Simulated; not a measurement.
## KCrO$_{2}$: projected DOS by orbital

```yaml
crystal:
  lattice:
    - [1.52212, 0.87880, 5.96407]
    - [-1.52212, 0.87880, 5.96407]
    - [0.00000, -1.75760, 5.96407]
  atoms:
    - { symbol: K, position: [0.00000, 0.00000, 0.00000] }
    - { symbol: Cr, position: [0.50000, 0.50000, 0.50000] }
    - { symbol: O, position: [0.22410, 0.22410, 0.22410] }
    - { symbol: O, position: [0.77590, 0.77590, 0.77590] }
```

Atoms are numbered in the order listed.

The cell is COD entry 1534559, as deposited and not checked against the literature; nothing was relaxed.

Semilocal functionals without U often leave such compounds metallic or with too small a gap, and the real magnetic order may differ.

The magnetic state is the one reached from the start moments; no search over orders was made, so it needn't be the ground state.

All numbers below come from DFT, PBE, all-electron LAPW, scalar-relativistic.

The runs use a Γ-centred 14×14×14 k mesh, Fermi–Dirac smearing of 0.05 eV, basis error target 1 meV/atom, spin-polarised from start moments Cr2 3 μB, ending with a cell moment of 3.00 μB.

States per eV for one atom of each kind, in 0.4 eV bins named by their centres, from the valence-band top, projected on a minimal set of Löwdin-orthogonalised atomic shells; orbitals are real harmonics on the Cartesian axes, equal curves share a column, and empty bins are left out, as is all above 5.7 eV, near the top of the computed bands.

Cr2 3d:

```
# E all all_up all_dn dz2_up dz2_dn dxz_up=dyz_up dxz_dn=dyz_dn dx2-y2_up=dxy_up dx2-y2_dn=dxy_dn
-6.4 0.09 0.09 0.00 0.00 0.00 0.02 0.00 0.03 0.00
-6.0 0.27 0.23 0.04 0.02 0.00 0.04 0.01 0.06 0.01
-5.6 0.56 0.43 0.13 0.10 0.01 0.06 0.03 0.11 0.03
-5.2 0.62 0.34 0.28 0.05 0.06 0.05 0.04 0.09 0.07
-4.8 0.59 0.39 0.20 0.03 0.03 0.08 0.03 0.11 0.06
-4.4 1.00 0.65 0.35 0.21 0.01 0.15 0.08 0.07 0.09
-4.0 0.68 0.30 0.39 0.07 0.09 0.07 0.10 0.04 0.05
-3.6 0.35 0.17 0.18 0.01 0.03 0.06 0.05 0.02 0.02
-3.2 0.23 0.14 0.09 0.01 0.01 0.04 0.03 0.02 0.01
-2.8 0.11 0.06 0.05 0.00 0.00 0.02 0.01 0.01 0.01
-2.4 0.03 0.02 0.01 0.00 0.00 0.01 0.00 0.00 0.00
-1.2 0.32 0.32 0.00 0.16 0.00 0.06 0.00 0.02 0.00
-0.8 2.01 2.01 0.00 0.90 0.00 0.33 0.00 0.22 0.00
-0.4 2.22 2.22 0.00 0.21 0.00 0.28 0.00 0.72 0.00
0.0 1.42 1.42 0.00 0.68 0.00 0.13 0.00 0.25 0.00
1.2 0.04 0.00 0.04 0.00 0.02 0.00 0.01 0.00 0.00
1.6 0.49 0.00 0.49 0.00 0.25 0.00 0.09 0.00 0.04
2.0 2.64 0.97 1.67 0.01 0.72 0.26 0.33 0.22 0.15
2.4 2.61 1.90 0.71 0.01 0.10 0.61 0.16 0.34 0.14
2.8 4.03 0.33 3.70 0.00 1.00 0.10 0.26 0.07 1.09
3.2 0.38 0.00 0.37 0.00 0.01 0.00 0.09 0.00 0.10
3.6 1.98 0.01 1.98 0.00 0.04 0.00 0.66 0.00 0.31
4.0 1.19 0.01 1.18 0.00 0.02 0.00 0.39 0.00 0.19
4.4 0.11 0.01 0.10 0.00 0.02 0.00 0.01 0.00 0.03
4.8 0.04 0.00 0.04 0.00 0.01 0.00 0.00 0.00 0.01
5.2 0.01 0.00 0.01 0.00 0.01 0.00 0.00 0.00 0.00
```

O3 2p:

```
# E all all_up all_dn pz_up pz_dn px_up=py_up px_dn=py_dn
-6.4 0.12 0.12 0.00 0.02 0.00 0.05 0.00
-6.0 0.42 0.33 0.09 0.08 0.01 0.12 0.04
-5.6 1.02 0.66 0.37 0.26 0.06 0.20 0.15
-5.2 1.59 0.68 0.91 0.22 0.34 0.23 0.28
-4.8 1.10 0.46 0.64 0.04 0.21 0.21 0.21
-4.4 1.53 0.89 0.64 0.32 0.04 0.29 0.30
-4.0 1.53 0.56 0.97 0.22 0.38 0.17 0.30
-3.6 1.25 0.56 0.69 0.05 0.25 0.25 0.22
-3.2 1.41 0.63 0.78 0.24 0.22 0.19 0.28
-2.8 1.11 0.46 0.64 0.23 0.30 0.12 0.17
-2.4 0.84 0.33 0.51 0.21 0.28 0.06 0.11
-1.2 0.03 0.03 0.00 0.02 0.00 0.00 0.00
-0.8 0.17 0.17 0.00 0.10 0.00 0.03 0.00
-0.4 0.19 0.19 0.00 0.04 0.00 0.08 0.00
0.0 0.26 0.26 0.00 0.12 0.00 0.07 0.00
1.6 0.02 0.00 0.02 0.00 0.01 0.00 0.00
2.0 0.21 0.15 0.06 0.07 0.03 0.04 0.01
2.4 0.46 0.43 0.03 0.08 0.01 0.17 0.01
2.8 0.27 0.10 0.17 0.00 0.07 0.05 0.05
3.2 0.04 0.00 0.04 0.00 0.01 0.00 0.01
3.6 0.25 0.01 0.24 0.01 0.07 0.00 0.08
4.0 0.23 0.01 0.22 0.01 0.02 0.00 0.10
4.4 0.04 0.01 0.03 0.01 0.02 0.00 0.01
4.8 0.02 0.01 0.01 0.00 0.01 0.00 0.00
5.2 0.01 0.00 0.00 0.00 0.00 0.00 0.00
```

K1 4s:

```
# E all all_up all_dn
-6.0 0.01 0.01 0.00
-5.6 0.04 0.03 0.01
-5.2 0.05 0.01 0.04
-4.8 0.01 0.00 0.01
-4.4 0.01 0.01 0.00
-4.0 0.02 0.01 0.01
-3.6 0.01 0.00 0.01
-3.2 0.02 0.01 0.01
-2.8 0.02 0.01 0.01
-2.4 0.02 0.01 0.01
-0.8 0.01 0.01 0.00
-0.4 0.01 0.01 0.00
0.0 0.02 0.02 0.00
1.6 0.02 0.00 0.02
2.0 0.04 0.03 0.02
2.4 0.02 0.02 0.00
2.8 0.02 0.00 0.02
3.2 0.12 0.03 0.08
3.6 0.20 0.11 0.09
4.0 0.22 0.14 0.08
4.4 0.29 0.14 0.14
4.8 0.16 0.06 0.09
5.2 0.03 0.01 0.02
```

Time and hardware: the run behind this (4 atoms in its input) took 7.9 min (wall time) on one thread (processor not recorded). The program was a development build.
